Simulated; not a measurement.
# Run times of several calculations on K2H4Pt

Cell: 14 atoms, space group P4_2/mnm, a = 5.578 Å, b = 5.578 Å, c = 8.112 Å, α = 90.00°, β = 90.00°, γ = 90.00°.

All runs are DFT with the program on 1 thread of Arm Neoverse V2 (aarch64; 8 cores open to the job, memory cap 2.5 GiB, no GPU), a shared host.

Q: Rank the runs by wall time, shortest first.
A. single point, PBE, 420 eV, 6×6×4 k-points, smearing 0.05 eV
B. single point, PBE with spin–orbit coupling, 420 eV, 6×6×4 k-points, smearing 0.05 eV
C. single point, r2SCAN, 500 eV, 6×6×4 k-points, smearing 0.05 eV

A: A (33 s, 0.65 GiB), C (68 s, 1.1 GiB), B (5.1 min, 1.5 GiB).
